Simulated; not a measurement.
## Ti5Al2C3: how the energy converges with the cutoff

Ti5Al2C3, R-3m, a = 3.073 Å, c = 48.619 Å. The structure is a Materials Project entry; whether it is the stable form wasn't checked. The program: PBE, PAW, cutoff varied, Γ-centred 12×12×12 mesh on 10 atoms, Gaussian smearing 0.10 eV; no spin polarisation. Single points at one geometry, the cutoff alone changed; ΔE is the energy at zero smearing over the run at 850 eV (runs within 0.3 meV/atom of it are left out). The runs up to 380 eV lie under the cutoff recommended for these PAW datasets.

```
cutoff (eV)  ΔE (meV/atom)
        150       12861.41
        200        3047.05
        250         694.70
        300         120.13
        350          16.41
        380           5.63
        420              ?
        460           1.04
        520           0.54
```

Task: Assume ΔE falls exponentially with the cutoff, fit y = ln ΔE against x, the cutoff in eV, to the other rows, and predict the missing value.

Result: y = 9.462, 8.022, 6.543, 4.789, 2.798, 1.728, 0.039, -0.616. Means x = 326.2, y = 4.0956; Σ(Δx)² = 112388, ΣΔxΔy = -3260; the slope is their ratio. y = 13.56 − 0.02901 x, a factor of ten per 79 eV. At 420 eV this gives ΔE = 3.96 meV/atom. The run gave 2.04, a ratio of 1.94. Between neighbouring rows the decay runs from a factor of ten per 58 eV to one per 211 eV, so one exponential is only a rough guide. The fast fall gives way to a slow tail.

Time and hardware: 12 of the runs behind this (PBE single point; inputs of 10 atoms) took 16 s to 2.1 min of wall time each (median 39 s), on 2 threads of Arm Neoverse N1 or Intel Xeon at 2.7 GHz. Launch command: `dft run input.yaml --threads 2 --pin off --max-ram 5120MiB --backend cpu --events-out ev --progress --plain --runs-dir out`. The hosts were shared, so the times are rough. The program was a development build.
